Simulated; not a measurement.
Response of SrPb$_{3}$ to small distortions

```
CELL_PARAMETERS angstrom
4.95500 0.00000 0.00000
0.00000 4.95500 0.00000
0.00000 0.00000 5.02500
ATOMIC_POSITIONS crystal
Sr 0.00000 0.00000 0.00000
Pb 0.50000 0.50000 0.00000
Pb 0.00000 0.50000 0.50000
Pb 0.50000 0.00000 0.50000
```

Atom numbers follow the list: Sr1, Pb2, Pb3, Pb4.

The conventional cell has a = 4.955 Å, b = 4.955 Å, c = 5.025 Å, α = 90.00°, β = 90.00°, γ = 90.00°. Around Sr (atom 1) lie 12 Pb at 3.50 to 3.53 Å. Around Pb (atom 2) lie 4 Sr at 3.50 Å and 8 Pb at 3.53 Å. Pb (atom 3) has 8 Pb at 3.50 to 3.53 Å and 4 Sr at 3.53 Å as nearest neighbours.

The cell is COD entry 1523141, as deposited and not checked against the literature; nothing was relaxed. It is an old determination, and later ones may differ.

Spin–orbit coupling is left out, though it moves levels of the heavy atoms by tenths of an eV or more.

Level of theory: DFT, LDA, all-electron LAPW, scalar-relativistic.

Numerical set-up: a Γ-centred 7×7×7 k mesh, Fermi–Dirac smearing of 0.03 eV, basis error target 1 meV/atom, no spin polarisation.

The unchanged cell is at -2.44 GPa.

In a metal, stresses and small energies carry noise from the k mesh.

x, y and z are the Cartesian axes of the cell as listed; fractional coordinates follow a strain, and an engineering shear is twice the off-diagonal strain component.

Task: With this change (equal xy, yz and zx engineering shear strains of -2 %), what becomes of the energy and stress?

Result: Energy change +2 meV/atom; stress change (xx, yy, zz, yz, xz, xy) 0.05, 0.05, 0.08, 0.26, 0.26, 0.34 GPa, compression positive.

With equal xy, yz and zx engineering shear strains of -1 %: energy change under 1 meV/atom; stress change (xx, yy, zz, yz, xz, xy) 0.01, 0.01, 0.03, 0.13, 0.13, 0.18 GPa, compression positive.

Task: With this change (equal xy, yz and zx engineering shear strains of +1 %), what becomes of the energy and stress?

Result: Energy change under 1 meV/atom; stress change (xx, yy, zz, yz, xz, xy) 0.01, 0.01, 0.03, -0.14, -0.14, -0.19 GPa, compression positive.

With equal xy, yz and zx engineering shear strains of +2 %: energy change +2 meV/atom; stress change (xx, yy, zz, yz, xz, xy) 0.04, 0.04, 0.08, -0.30, -0.30, -0.38 GPa, compression positive.

Run times: 5 timed runs behind this (inputs of 4 atoms) needed 2.7 to 3.9 min of wall time each (median 3.8 min), on one thread of Arm Neoverse V1. Launch command: `dft run input.yaml --threads 1 --pin off --max-ram 4096MiB --backend cpu --events-out ev --progress --plain --runs-dir out`. The hosts were shared, and the program was a development build.
